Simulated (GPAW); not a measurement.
The system is SrNbO3.

```
Nb Sr O
1.0
     4.06969    0.00000    0.00000
     0.00000    4.06969    0.00000
     0.00000    0.00000    4.06969
Nb Sr O
1 1 3
Direct
  0.00000 0.00000 0.00000
  0.50000 0.50000 0.50000
  0.50000 0.00000 0.00000
  0.00000 0.00000 0.50000
  0.00000 0.50000 0.00000
```

The cell comes from a database or a generator and needn't be the stable form of this composition.

* Program: GPAW 26.7.0
* Task: relaxation of cell and atoms
* Functional: PBEsol
* Potentials or basis: PAW data sets generated in the run's folder for this functional
* Cutoff: 800 eV
* Basis: pw
* k mesh: 6 × 6 × 6
* Occupations: fermi-dirac, width 0.05 eV
* Spin: no spin polarisation

At the start: pressure -7.5 GPa; volume 13.48 Å³/atom.

Question: How do energy, volume and symmetry change on relaxing?

Answer: Over 4 steps the energy falls by 13.7 meV/atom and the volume is 12.90 Å³/atom (-4.3 %); space group Pm-3m (No. 221, to 0.05 Å).

Step by step:
```csv
step,energy change (eV),largest force (eV/Å),pressure (GPa),volume (Å³)
1,0.0000,0.0000,-7.49,67.40
2,-0.0158,0.0000,-6.65,67.04
3,-0.0683,0.0000,0.40,64.38
4,-0.0683,0.0000,-0.02,64.52
```

Final structure:
```yaml
crystal:
  lattice:
    - [4.01077, 0.00000, 0.00000]
    - [0.00000, 4.01077, 0.00000]
    - [0.00000, 0.00000, 4.01077]
  atoms:
    - { symbol: Nb, position: [0.00000, 0.00000, 0.00000] }
    - { symbol: Sr, position: [0.50000, 0.50000, 0.50000] }
    - { symbol: O, position: [0.50000, 0.00000, 0.00000] }
    - { symbol: O, position: [0.00000, 0.00000, 0.50000] }
    - { symbol: O, position: [0.00000, 0.50000, 0.00000] }
```

Caveat: the real-space grid changes only in steps as the cell moves; an odd number of electrons without spin polarisation forces a metal; a magnetic or distorted state may lie lower.

Run time: the PBEsol cell relaxation behind this (5 atoms in its input) needed 3.3 min of wall time on one thread of AMD EPYC 7R43 (Zen 3). The host was shared with other jobs.
